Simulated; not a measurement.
Here is a calculation.

Contents of input.yaml:

```yaml
crystal:
  lattice:
    - [3.377, 0.0, 0.0]
    - [-1.6885, 2.9245677886, 0.0]
    - [0.0, 0.0, 5.817]
  atoms:
    - { symbol: Al, position: [0.6666666667, 0.3333333333, 0.6227] }
    - { symbol: Al, position: [0.3333333333, 0.6666666667, 0.3773] }
    - { symbol: Mg, position: [0.0, 0.0, 0.0] }
    - { symbol: C, position: [0.6666666667, 0.3333333333, 0.2654] }
    - { symbol: C, position: [0.3333333333, 0.6666666667, 0.7346] }
hamiltonian:
  xc: pbesol
  pseudopotentials: { kind: paw }
kpoints:
  mp_grid: { grid: [7, 7, 4] }
scf:
  occupations: { method: fermi_dirac, width: 0.05 }
output:
  forces: true
  stress: true
  eigenvalues: true
relax:
  f_tol: 0.01
  max_steps: 40
  cell: { stress_tol: 0.05, p_target: 10.0 }
```

Potentials or basis: built-in PAW.

Run with:

```bash
$ dft run input.yaml --threads 2 --pin off --max-ram 5632MiB --backend cpu --events-out ev --progress --plain --runs-dir out
```

Task: What does it give for the relaxed volume?

Result: 10.67 Å³/atom.

Task: Predict the space group after relaxing (to 0.05 Å).

Result: P-3m1 (No. 164).

The path:
```csv
step,energy change (eV),largest force (eV/Å),volume (Å³)
1,0.0000,3.0438,57.45
2,-0.3219,1.3583,54.48
3,-0.2894,0.3000,52.24
4,-0.3953,0.0898,53.56
5,-0.3893,0.0164,53.45
6,-0.3863,0.0004,53.40
7,-0.3826,0.0013,53.40
8,-0.3809,0.0026,53.37
9,-0.3809,0.0026,53.37
```

Caveat: odd divisions of the mesh miss points on the zone boundary, where band edges often lie, so the gap on the mesh can be too wide; the plane-wave basis is chosen anew once the cell has moved, so the energies of steps on either side of that aren't comparable; the PAW data sets come from PBE, with cores solved anew for the run's functional, which leaves a small shift of forces and pressure.

Cost: the PBEsol cell relaxation behind this (5 atoms in its input) took 9.2 s of wall time on 2 threads of Arm Neoverse V1, with a peak memory of 0.33 GiB. The host was shared, so the time is rough. The program was a development build.
